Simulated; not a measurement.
**Property card for Sr3AsN**

Computed with DFT PBE, scalar-relativistic, plane waves, PAW.

Plane waves to 420 eV, a k mesh through Γ of 8×8×8 on the computed 5-atom cell and Gaussian smearing (0.02 eV); no spin polarisation.

The structure is relaxed at this level of theory with its symmetry kept. Whether it is the stable form of this composition wasn't checked.

```
Sr As N
1.0
     5.11315    0.00000    0.00000
     0.00000    5.11315    0.00000
     0.00000    0.00000    5.11315
Sr As N
3 1 1
Direct
  0.00000 0.50000 0.50000
  0.50000 0.00000 0.50000
  0.50000 0.50000 0.00000
  0.00000 0.00000 0.00000
  0.50000 0.50000 0.50000
```

(1) Formation energy from the elements' standard states (uncorrected)?

(2) Kohn–Sham band gap?

(3) Löwdin character of the top 1 eV of the valence band?

(4) Bader charges (e)?

Answers

(1) -0.870 eV/atom.

(2) 0.45 eV.

(3) N 2p 76 %, As 4p 8 %, unprojected 11 %.

(4) Sr (3 in the cell) 1.32, As (1 in the cell) -2.00, N (1 in the cell) -1.96.

Cost: 1 run of about 0.83 core-minutes, on Arm Neoverse V2 (shared hosts).